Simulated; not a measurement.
# CdO: what symmetry allows forces and stress to be

```yaml
crystal:
  lattice:
    - [3.60388, 0.00000, 0.00000]
    - [-1.80194, 3.12106, 0.00000]
    - [0.00000, 0.00000, 6.00930]
  atoms:
    - { symbol: Cd, position: [0.66667, 0.33333, 0.52485] }
    - { symbol: Cd, position: [0.33333, 0.66667, 0.02485] }
    - { symbol: O, position: [0.66667, 0.33333, 0.86005] }
    - { symbol: O, position: [0.33333, 0.66667, 0.36005] }
```

Theory: DFT PBEsol, scalar-relativistic, plane waves, PAW.

Cutoff 420 eV; k points 15×15×8 on the computed 4-atom cell (Γ-centred); Gaussian smearing, width 0.10 eV; no spin polarisation.

This distorted cell has space group P6_3mc, with 12 operations.

Task: Without a calculation: in which directions can each atom feel a force?

Result: A force must be left unchanged by every operation that keeps its atom in place, so it lies in the space that those operations leave fixed. Atoms that the group maps onto each other feel forces of one size.
```tsv
atom	site symmetry	operations at the site	equivalent to atom	allowed force (Cartesian)
Cd1	3m.	6	1	along (0.00, 0.00, 1.00)
Cd2	3m.	6	1	along (0.00, 0.00, 1.00)
O3	3m.	6	3	along (0.00, 0.00, 1.00)
O4	3m.	6	3	along (0.00, 0.00, 1.00)
```

That leaves 2 independent force components of 12, tied by 1 condition that the forces sum to zero, so 1 remains. A relaxation in this cell that keeps the symmetry moves the atoms in these directions alone.

Task: And the stress tensor?

Result: It must be invariant under the point group, which leaves 2 independent components: yz, xz, xy vanish; xx = yy.

Task: Do the computed values obey this?

Result: Yes. Forces (eV/Å):
```
Cd1  0.000  0.000 -1.839
Cd2  0.000  0.000 -1.839
O3   0.000  0.000  1.839
O4   0.000  0.000  1.839
```

Stress (GPa, compression positive, xx yy zz yz xz xy): -7.01 -7.01 7.02 0.00 0.00 0.00. The program imposes the same operations on density, forces and stress, so this confirms the analysis and is no independent test of the calculation.

This wurtzite form isn't the usual stable structure of the compound.

Time and hardware: the PBEsol single point behind this (4 atoms in its input) took 9.7 s of wall time on one thread (processor not recorded). The program was a development build.
